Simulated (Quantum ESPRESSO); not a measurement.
# NaHgH2 (Pmmm) in Quantum ESPRESSO: notebook

The runs below take NaHgH2 through single point, with vdW-DF, PBE+rVV10.

Everything below comes from runs of Quantum ESPRESSO 7.5. Logs are shortened: lines on timing, memory, paths and dates and some standing lists are left out, and cuts for length are marked.

## 1. The structure

It takes space group Pmmm (No. 47, orthorhombic). Conventional cell: a = 2.854 Å, b = 3.623 Å, c = 5.568 Å, α = 90.00°, β = 90.00°, γ = 90.00°. Around Na (site symmetry mmm) lie 8 H at 2.78 Å and 2 Na at 2.85 Å. Around Hg (site symmetry mmm) lie 4 H at 1.89 Å. H (site symmetry mm2) has 2 Hg at 1.89 Å as nearest neighbours.

The cell was built by a generator and needn't be a form met in nature.

## 2. Single point, vdW-DF

pw.in reads:

```
&CONTROL
  calculation = 'scf'
  prefix = 'pwscf'
  outdir = './tmp'
  pseudo_dir = './pseudo'
  tprnfor = .true.
  tstress = .true.
  disk_io = 'low'
/
&SYSTEM
  ibrav = 0
  nat = 4
  ntyp = 3
  ecutwfc = 40
  ecutrho = 240
  nbnd = 18
  input_dft = 'vdw-df'
  occupations = 'smearing'
  smearing = 'mv'
  degauss = 0.01469973
/
&ELECTRONS
  conv_thr = 8d-10
  electron_maxstep = 120
  mixing_beta = 0.5
/
ATOMIC_SPECIES
Na    22.9898 Na.LDA_PW-JTH.UPF
Hg   200.5920 Hg.LDA_PW-JTH.UPF
H      1.0080 H.LDA_PW-JTH.UPF
CELL_PARAMETERS bohr
   5.3933560274    0.0000000000    0.0000000000
   0.0000000000    6.8464121571    0.0000000000
   0.0000000000    0.0000000000   10.5220416815
ATOMIC_POSITIONS bohr
Na     2.6966780137    3.4232060786    5.2610208407
Hg     2.6966780137    0.0000000000    0.0000000000
H      0.0000000000    0.0000000000    2.3330521968
H      0.0000000000    0.0000000000    8.1889894847
K_POINTS automatic
9 7 5 0 0 0
```

pp_density.in reads:

```
&INPUTPP
  prefix = 'pwscf'
  outdir = './tmp'
  filplot = 'density.dat'
  plot_num = 0
/
&PLOT
  nfile = 1
  filepp(1) = 'density.dat'
  iflag = 3
  output_format = 6
  fileout = 'density.cube'
/
```

pp_potential.in reads:

```
&INPUTPP
  prefix = 'pwscf'
  outdir = './tmp'
  filplot = 'potential.dat'
  plot_num = 11
/
&PLOT
  nfile = 1
  filepp(1) = 'potential.dat'
  iflag = 3
  output_format = 6
  fileout = 'potential.cube'
/
```

Potentials or basis: JTH 2.0 LDA.

Started as:

```console
> OMP_NUM_THREADS=1 pw.x -in pw.in > pw.out
> OMP_NUM_THREADS=1 pp.x -in pp_density.in > pp_density.out
> OMP_NUM_THREADS=1 pp.x -in pp_potential.in > pp_potential.out
```

pw.out:

```text
This program is part of the open-source Quantum ESPRESSO suite
     for quantum simulation of materials; please cite
         "P. Giannozzi et al., J. Phys.:Condens. Matter 21 395502 (2009);
         "P. Giannozzi et al., J. Phys.:Condens. Matter 29 465901 (2017);
         "P. Giannozzi et al., J. Chem. Phys. 152 154105 (2020);
     in publications or presentations arising from this work. More details at

     file Na.LDA_PW-JTH.UPF: wavefunction(s)  2S 3S 2P 3P renormalized
     file Hg.LDA_PW-JTH.UPF: wavefunction(s)  6S 0S 6P 0P 5D 0D renormalized
     file H.LDA_PW-JTH.UPF: wavefunction(s)  1S 0S 0P renormalized

     IMPORTANT: XC functional enforced from input :
     Exchange-correlation= VDW-DF
                           (   1   4   4   0   1   0   0)
     Any further DFT definition will be discarded
     Please, verify this is what you really want

     Message from routine setup:
     using ibrav=0 with symmetry is DISCOURAGED, use correct ibrav instead

     G-vector sticks info
     --------------------
     sticks:   dense  smooth     PW     G-vecs:    dense   smooth      PW
     Sum         711     467    143                24425    13297    2277

     Using Slab Decomposition

     bravais-lattice index     =            0
     lattice parameter (alat)  =       5.3934  a.u.
     unit-cell volume          =     388.5278 (a.u.)^3
     number of atoms/cell      =            4
     number of atomic types    =            3
     number of electrons       =        23.00
     number of Kohn-Sham states=           18
     kinetic-energy cutoff     =      40.0000  Ry
     charge density cutoff     =     240.0000  Ry
     scf convergence threshold =      8.0E-10
     mixing beta               =       0.5000
     number of iterations used =            8  plain     mixing
     Exchange-correlation= VDW-DF
                           (   1   4   4   0   1   0   0)

     celldm(1)=   5.393356  celldm(2)=   0.000000  celldm(3)=   0.000000
     celldm(4)=   0.000000  celldm(5)=   0.000000  celldm(6)=   0.000000

     crystal axes: (cart. coord. in units of alat)
               a(1) = (   1.000000   0.000000   0.000000 )
               a(2) = (   0.000000   1.269416   0.000000 )
               a(3) = (   0.000000   0.000000   1.950927 )

     reciprocal axes: (cart. coord. in units 2 pi/alat)
               b(1) = (  1.000000  0.000000  0.000000 )
               b(2) = (  0.000000  0.787764  0.000000 )
               b(3) = (  0.000000  0.000000  0.512577 )

     PseudoPot. # 1 for Na read from file:
     Na.LDA_PW-JTH.UPF
     Pseudo is Projector augmented-wave + core cor, Zval =  9.0
     Generated using ATOMPAW code
[... 117 lines left out ...]
     starting charge      22.9944, renormalised to      23.0000

     %%%%%%%%%%%%%%%%%%%%%%%%%%%%%%%%%%%%%%%%%%%%%%%%%%%%%%%%%%%%%%%%%%%%%%%%
     %                                                                      %
     % You are using vdW-DF, which was implemented by the Thonhauser group. %
     % Please cite the following two papers that made this development      %
     % possible and the two reviews that describe the various versions:     %
     %                                                                      %
     %   T. Thonhauser et al., PRL 115, 136402 (2015).                      %
     %   T. Thonhauser et al., PRB 76, 125112 (2007).                       %
     %   K. Berland et al., Rep. Prog. Phys. 78, 066501 (2015).             %
     %   D.C. Langreth et al., J. Phys.: Condens. Matter 21, 084203 (2009). %
     %                                                                      %
     % If you are calculating stress with vdW-DF, please also cite:         %
     %                                                                      %
     %   R. Sabatini et al., J. Phys.: Condens. Matter 24, 424209 (2012).   %
     %                                                                      %
     %%%%%%%%%%%%%%%%%%%%%%%%%%%%%%%%%%%%%%%%%%%%%%%%%%%%%%%%%%%%%%%%%%%%%%%%

     %%%%%%%%%%%%%%%%%%%%%%%%%%%%%%%%%%%%%%%%%%%%%%%%%%%%%%%%%%%%%%%%%%%%%%%%
     %                                                                      %
     %  vdW-DF NEWS:                                                        %
     %                                                                      %
     %  * vdW-DF3 is now available. DOI: 10.1021/acs.jctc.0c00471           %
     %    use with input_dft = 'vdW-DF3-opt1' or 'vdW-DF3-opt2'             %
     %                                                                      %
     %  * Unscreened and range-separated hybrid vdW-DF-cx functionals       %
     %    DOI: 10.1063/1.4986522 and 10.1088/1361-648X/ac2ad2               %
     %    use with input_dft = 'vdW-DF-cx0'    and 'vdW-DF-ahcx'            %
     %  * Unscreened and range-separated hybrid vdW-DF2-b86r functionals    %
     %    DOI: 10.1063/1.4986522 and DOI: 10.1103/PhysRevX.12.041003        %
     %    use with input_dft = 'vdW-DF2-br0' and 'vdW-DF2-ahbr'             %
     %                                                                      %
     %%%%%%%%%%%%%%%%%%%%%%%%%%%%%%%%%%%%%%%%%%%%%%%%%%%%%%%%%%%%%%%%%%%%%%%%

     Starting wfcs are   36 randomized atomic wfcs

     Self-consistent Calculation

     iteration #  1     ecut=    40.00 Ry     beta= 0.50
     Davidson diagonalization with overlap
     ethr =  1.00E-02,  avg # of iterations =  4.4

     Threshold (ethr) on eigenvalues was too large:
     Diagonalizing with lowered threshold

     Davidson diagonalization with overlap
     ethr =  7.18E-04,  avg # of iterations =  2.7

     total energy              =    -924.56697351 Ry
     estimated scf accuracy    <       0.17024159 Ry
[... 64 lines left out ...]
     iteration # 11     ecut=    40.00 Ry     beta= 0.50
     Davidson diagonalization with overlap
     ethr =  8.42E-12,  avg # of iterations =  2.1

     End of self-consistent calculation

          k = 0.0000 0.0000 0.0000 (  1659 PWs)   bands (ev):

   -46.8789 -18.7219 -18.7164 -18.7087  -3.8132  -1.2461  -0.6971  -0.4644
    -0.2222   0.1662   1.6441   6.9339  11.5844  12.1895  13.7287  17.2032
    17.7413  18.4488
[... 351 lines left out ...]
   -46.8592 -18.9131 -18.7191 -18.6883  -2.8516  -1.2466  -0.4815  -0.3872
     0.3329   1.7697   6.7578   6.8307   9.5540  10.2640  11.0992  13.2055
    14.4639  14.7655

     the Fermi energy is     7.4357 ev

!    total energy              =    -924.59599280 Ry
     total all-electron energy =      -924.595993 Ry
     estimated scf accuracy    <          7.8E-11 Ry
     smearing contrib. (-TS)   =      -0.00019050 Ry
     internal energy E=F+TS    =    -924.59580229 Ry

     The total energy is F=E-TS. E is the sum of the following terms:
     one-electron contribution =     -93.67217118 Ry
     hartree contribution      =      52.65653695 Ry
     xc contribution           =     -27.55637871 Ry
     ewald contribution        =    -113.32809938 Ry
     one-center paw contrib.   =    -742.69568997 Ry

     convergence has been achieved in  11 iterations

     Forces acting on atoms (cartesian axes, Ry/au):

     atom    1 type  1   force =     0.00000000    0.00000000    0.00000000
     atom    2 type  2   force =     0.00000000    0.00000000    0.00000000
     atom    3 type  3   force =     0.00000000    0.00000000    0.05013162
     atom    4 type  3   force =     0.00000000    0.00000000   -0.05013162

     Total force =     0.070897     Total SCF correction =     0.000001

     Computing stress (Cartesian axis) and pressure

          total   stress  (Ry/bohr**3)                   (kbar)     P=      105.36
   0.00190375   0.00000000   0.00000000          280.05        0.00        0.00
   0.00000000  -0.00006739   0.00000000            0.00       -9.91        0.00
   0.00000000   0.00000000   0.00031236            0.00        0.00       45.95

=------------------------------------------------------------------------------=
   JOB DONE.
=------------------------------------------------------------------------------=
```

pp_density.out:

```text
This program is part of the open-source Quantum ESPRESSO suite
     for quantum simulation of materials; please cite
         "P. Giannozzi et al., J. Phys.:Condens. Matter 21 395502 (2009);
         "P. Giannozzi et al., J. Phys.:Condens. Matter 29 465901 (2017);
         "P. Giannozzi et al., J. Chem. Phys. 152 154105 (2020);
     in publications or presentations arising from this work. More details at

[... 52 lines left out ...]
     Reading data from file  density.dat

     Writing data to be plotted to file density.cube
     Plot Type: 3D                     Output format: Gaussian cube

=------------------------------------------------------------------------------=
   JOB DONE.
=------------------------------------------------------------------------------=
```

Run time: 4.4 min. Hardware: 1 thread of Intel Xeon Platinum 8488C (Sapphire Rapids), shared host; peak memory 0.17 GiB.

What came out:

```yaml
Free_energy: -12579.7693 eV
Pressure: 10.5 GPa
Largest_force: 1.289 eV/Å
Band_gap_on_the_k_mesh: none (metal or under the smearing width)
```

Forces on the atoms (eV/Å):
```
Na   0.000  0.000  0.000
Hg   0.000  0.000  0.000
H    0.000  0.000  1.289
H    0.000  0.000 -1.289
```

Stress tensor (GPa, compression positive):
```
28.01  0.00  0.00
 0.00 -0.99  0.00
 0.00  0.00  4.59
```

Levels at points of the mesh, in eV from the Fermi level:
```
           k point  band 9  band 10  band 11  band 12  band 13  band 14  band 15  band 16
(0.00, 0.00, 0.00)   -7.66    -7.27    -5.79    -0.50     4.15     4.75     6.29     9.77
```

Caveat: the potentials were made for another functional, which shifts forces and pressure; the cutoff is low for these files, which shifts pressure and relaxed volume. The run has no spin-orbit coupling, so splittings on Hg are missing.

## 3. Single point, PBE+rVV10

run.py reads:

```python
import numpy as np
from ase.calculators.espresso import Espresso, EspressoProfile
from ase.io import read

atoms = read('NaHgH2.xyz')

input_data = {
    'control': {'calculation': 'scf', 'prefix': 'pwscf', 'outdir': './tmp', 'tprnfor': True, 'tstress': True, 'disk_io': 'nowf'},
    'system': {'ecutwfc': 88.0, 'nbnd': 23, 'input_dft': 'sla+pw+pbx+pbc+vv10', 'occupations': 'smearing', 'smearing': 'gaussian', 'degauss': 0.01469973},
    'electrons': {'conv_thr': 8e-10, 'electron_maxstep': 120, 'mixing_beta': 0.5},
}
pseudopotentials = {'H': 'H.upf', 'Hg': 'Hg.upf', 'Na': 'Na.upf'}
profile = EspressoProfile(command='pw.x', pseudo_dir='pseudo')
dft = Espresso(profile=profile, input_data=input_data, pseudopotentials=pseudopotentials, kpts=(9, 7, 5), koffset=(0, 0, 0))
atoms.calc = dft

print(f'energy {atoms.get_potential_energy():.8f} eV')
print('forces (eV/A)')
print(np.round(atoms.get_forces(), 6))
print('stress (eV/A^3, Voigt)')
print(np.round(atoms.get_stress(), 8))
print(f'Fermi level {dft.get_fermi_level():.4f} eV')
```

NaHgH2.xyz reads:

```xyz
4
Lattice="2.8540411000 0.0000000000 0.0000000000 0.0000000000 3.6229652900 0.0000000000 0.0000000000 0.0000000000 5.5680246700" Properties=species:S:1:pos:R:3 pbc="T T T"
Na     1.4270205500      1.8114826450      2.7840123350
Hg     1.4270205500      0.0000000000      0.0000000000
H      0.0000000000      0.0000000000      1.2345980544
H      0.0000000000      0.0000000000      4.3334266156
```

Potentials or basis: PseudoDojo 0.5 SR PBE standard.

Started as:

```console
> OMP_NUM_THREADS=1 python run.py
```

Wall time 74 s (1 thread of Intel Xeon Platinum 8488C (Sapphire Rapids), shared host); peak memory 0.25 GiB.

Results (log left out):

* Free energy: -5804.6382 eV
* Pressure: 6.3 GPa
* Largest force: 0.907 eV/Å
* Band gap on the k mesh: none (metal or under the smearing width)

Forces in eV/Å, atoms in the order of the input:
```
Na   0.000  0.000  0.000
Hg   0.000  0.000  0.000
H    0.000  0.000  0.907
H    0.000  0.000 -0.907
```

Stress tensor (GPa, compression positive):
```
20.87  0.00  0.00
 0.00 -2.77  0.00
 0.00  0.00  0.72
```

Levels at points of the mesh, in eV from the Fermi level:
```csv
k point,band 12,band 13,band 14,band 15,band 16,band 17,band 18,band 19,band 20,band 21
"(0.00, 0.00, 0.00)",-7.83,-7.64,-7.18,-5.71,-0.65,4.07,4.77,6.08,9.43,10.16
```

Caveat: rVV10's parameter b was fitted to another functional; pairwise dispersion overbinds metals, which lowers pressure and volume.

## 4. The reference run

An earlier run on the cell as given: functional PBE; potentials or basis SSSP 1.3 efficiency PBE; cutoff 816 eV; density cutoff 6531 eV; k mesh 9 × 7 × 5; occupations fermi-dirac, width 0.05 eV; no spin polarisation.

* Pressure: 7.8 GPa
* Largest force: 0.913 eV/Å
* Band gap on the k mesh: none (metal or under the smearing width)

## 5. The runs side by side

```tsv
level	potentials or basis	cutoff (eV)	smearing	rVV10 parameter b	gap on the mesh (eV)	pressure (GPa)	largest force (eV/Å)
vdW-DF	JTH 2.0 LDA	544	cold 0.2 eV	-	none	10.5	1.29
PBE+rVV10	PseudoDojo 0.5 SR PBE standard	1197	gaussian 0.2 eV	6.3	none	6.3	0.91
PBE	SSSP 1.3 efficiency PBE	816	fermi-dirac 0.05 eV	-	none	7.8	0.91
```

Alike in all rows: task single point; no spin polarisation; cell as given; k mesh 9 × 7 × 5.

Caveats: the potentials were made for another functional, which shifts forces and pressure (some runs); the cutoff is low for these files, which shifts pressure and relaxed volume (some runs); rVV10's parameter b was fitted to another functional (some runs); pairwise dispersion overbinds metals, which lowers pressure and volume (some runs).

Absolute energies hang on the potentials; compare differences alone.
